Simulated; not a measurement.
YZn:

```xyz
2
Lattice="3.5600 0.0000 0.0000 0.0000 3.5600 0.0000 0.0000 0.0000 3.5600" Properties=species:S:1:pos:R:3 pbc="T T T"
Y     0.0000    0.0000    0.0000
Zn    1.7800    1.7800    1.7800
```

| Property | Result |
| --- | --- |
| Program | unnamed code |
| Task | relaxation of cell and atoms |
| Functional | revPBE |
| Potentials or basis | built-in PAW |
| Cutoff | 420 eV (not typed: the program's choice for these potentials) |
| k mesh | 8 × 8 × 8 |
| Occupations | fermi-dirac, width 0.05 eV |
| Spin | no spin polarisation |

At the start: volume 22.56 Å³/atom.

Question: How do energy, volume and symmetry change on relaxing?

Answer: It ends after 5 steps and the volume is 23.54 Å³/atom (+4.4 %); space group Pm-3m (No. 221, to 0.05 Å).

Step by step:
| step | energy change (eV) | largest force (eV/Å) | volume (Å³) |
| --- | --- | --- | --- |
| 1 | 0.0000 | 0.0000 | 45.12 |
| 2 | -0.0130 | 0.0000 | 47.84 |
| 3 | -0.0152 | 0.0000 | 47.13 |
| 4 | -0.0152 | 0.0000 | 47.08 |
| 5 | -0.0157 | 0.0000 | 47.08 |

Final structure:
```xyz
2
Lattice="3.6110 0.0000 0.0000 0.0000 3.6110 0.0000 0.0000 0.0000 3.6110" Properties=species:S:1:pos:R:3 pbc="T T T"
Y     0.0000    0.0000    0.0000
Zn    1.8055    1.8055    1.8055
```

Caveat: the plane-wave basis is chosen anew once the cell has moved, so the energies of steps on either side of that aren't comparable; the PAW data sets come from PBE, with cores solved anew for the run's functional, which leaves a small shift of forces and pressure.

Cost: the revPBE cell relaxation behind this (2 atoms in its input) took 2.3 s (wall time) on 2 threads of Intel Xeon 6975P-C (Granite Rapids), with a peak memory of 0.37 GiB. Launch command: `dft run input.yaml --threads 2 --pin off --max-ram 5632MiB --backend cpu --events-out ev --progress --plain --runs-dir out`. The host was shared, so the time is rough. The program was a development build.
